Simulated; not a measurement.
CuAu3:

```xyz
4
Lattice="3.9800 0.0000 0.0000 0.0000 3.9800 0.0000 0.0000 0.0000 3.9800" Properties=species:S:1:pos:R:3 pbc="T T T"
Au    1.9900    1.9900    0.0000
Au    1.9900    0.0000    1.9900
Au    0.0000    1.9900    1.9900
Cu    0.0000    0.0000    0.0000
```

Base run:

| Property | Result |
| --- | --- |
| Program | unnamed code |
| Functional | PBEsol |
| Potentials or basis | all-electron LAPW, scalar-relativistic |
| Cutoff | 263 eV |
| Density cutoff | 1050 eV |
| Basis error allowed | 0.001 eV/atom |
| k mesh | 7 × 7 × 7 |
| Occupations | fermi-dirac, width 0.05 eV |
| Spin | no spin polarisation |

Its results: pressure -1.0 GPa.

Q: After a change of settings the same cell gave: pressure 22.8 GPa. Which change was it?
A. basis error allowed from 0.001 eV/atom to 0.002 eV/atom
B. functional from PBEsol to LDA; basis error allowed from 0.001 eV/atom to 0.002 eV/atom
C. potentials or basis from all-electron LAPW, scalar-relativistic to all-electron LAPW, inner shells corrected to Dirac's equation; basis error allowed from 0.001 eV/atom to 0.002 eV/atom
D. potentials or basis from all-electron LAPW, scalar-relativistic to all-electron LAPW, non-relativistic; basis error allowed from 0.001 eV/atom to 0.002 eV/atom

A: D.

Caveats: relativity is left out, which matters for the heavier elements (some runs).

Not every run made on this cell is shown here.

Cost: 7 timed runs behind this (inputs of 4 atoms) needed 11 to 29 s of wall time each (median 22 s), on 2 threads of various AMD EPYC, Arm Neoverse and Intel Xeon processors. Among them: LDA band structure, 11 s; PBEsol single point, 22 s; PBEsol band structure (4 runs), 13 to 29 s each. This isn't a like-for-like benchmark. The hosts were shared with other jobs. The program was a development build.
